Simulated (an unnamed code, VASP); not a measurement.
One calculation of NiO2, two programs

INCAR

```
ALGO = Fast ; EDIFF = 1E-8
ENCUT = 520 ; GGA = PE
ISIF = 2 ; ISMEAR = -1
LASPH = T ; LCHARG = F
LEFG = T ; LREAL = F
LWAVE = F ; NBANDS = 18
NELM = 100 ; PREC = Accurate
SIGMA = 0.03
```

File KPOINTS:

```
k-points
0
Gamma
  11 11 11
```

File POSCAR:

```
NiO2
1.0
    1.4021288975      0.8095194964      6.9742947559
   -1.4021288975      0.8095194964      6.9742947559
    0.0000000000     -1.6190389928      6.9742947559
Ni O
1 2
Direct
    0.0000000000      0.0000000000      0.0000000000
    0.6212110000      0.6212110000      0.6212110000
    0.3787890000      0.3787890000      0.3787890000
```

Input for the unnamed code:

```yaml
crystal:
  lattice:
    - [1.4021288975, 0.8095194964, 6.9742947559]
    - [-1.4021288975, 0.8095194964, 6.9742947559]
    - [0.0, -1.6190389928, 6.9742947559]
  atoms:
    - { symbol: Ni, position: [0.0, 0.0, 0.0] }
    - { symbol: O, position: [0.621211, 0.621211, 0.621211] }
    - { symbol: O, position: [0.378789, 0.378789, 0.378789] }
kpoints:
  mp_grid: { grid: [11, 11, 11] }
  band_path:
    path:
      - [0.0, 0.0, 0.0]
      - [0.5, 0.5, 0.5]
      - [0.824351546, 0.175648454, 0.5]
      - [0.5, -0.1756484541, 0.175648454]
      - [0.5, 0.0, 0.0]
      - [0.0, 0.0, 0.0]
      - [0.337824227, -0.337824227, 0.0]
      - [0.662175773, 0.0, 0.337824227]
      - [0.5, 0.0, 0.5]
    npoints: 14
scf:
  occupations: { method: fermi_dirac, width: 0.03 }
hamiltonian:
  xc: pbe
  pseudopotentials: { kind: paw }
output:
  forces: true
  stress: true
  eigenvalues: true
  efg: { contact_densities: true }
  populations: true
  bader: true
  dos: { projected: true, de: 0.2, e_range: [-14, 8] }
  write_density: true
  write_potential: true
  elf: true
  volumetric_format: npy
```

Alike in both runs: task electric field gradients; functional PBE; k mesh 11 × 11 × 11; occupations fermi-dirac, width 0.03 eV; no spin polarisation.

|  | VASP | unnamed code |
| --- | --- | --- |
| version | VASP 6.6.1 | unnamed code |
| potentials or method | VASP PAW PBE potentials, release 64 (Ni, O) | PAW with the unnamed code's default frozen-core files, scalar-relativistic |
| plane-wave cutoff (eV) | 520 | 420 |
| valence electrons in the cell | 22 | 30 |

|  | VASP | unnamed code | unnamed code less VASP |
| --- | --- | --- | --- |
| gap on the k mesh at the Fermi level (eV) | 1.30 | 1.32 | +0.020 |
| pressure (GPa) | 1.3 | 0.9 | -0.42 |
| largest component of the traceless stress (GPa) | 1.26 | 1.07 | -0.188 |
| rms of the force components (eV/Å) | 0.020 | 0.014 | -0.0059 |
| Vzz of the field gradient on the site that differs most (V/Å²) | -7.7 | -21.9 | -14.17 |

Atom by atom the forces differ by 0.033 eV/Å (rms over components). With one functional, cell and mesh, what is left measures potentials, basis and numerics. The two sets of potentials don't hold the same shells in valence. The unnamed code warned: «xc_potential_rough_in_thin_density».

Caveats: an odd mesh through Γ misses points on the zone boundary, where band edges often lie. Spin polarisation is off, so any magnetic state and its effect on volume and gap are missing. Expect the measured gap to be larger: semilocal functionals such as PBE lack the derivative discontinuity.

Cost of the runs:

|  | unnamed code | VASP |
| --- | --- | --- |
| wall time | 37 s | not given |
| run on | 1 thread | 1 core |
| processor | not recorded | Intel Xeon Platinum 8259CL (Skylake/Cascade Lake) |
| launch command | `dft run input.yaml --threads 1 --pin off --max-ram 4096MiB --backend cpu --events-out ev --progress --plain --runs-dir out` | `mpirun -np 1 vasp_std > vasp.out` |

Each run was timed once on a shared host, so it is rough. A time includes anything else that the run computed. The unnamed code was a development build.
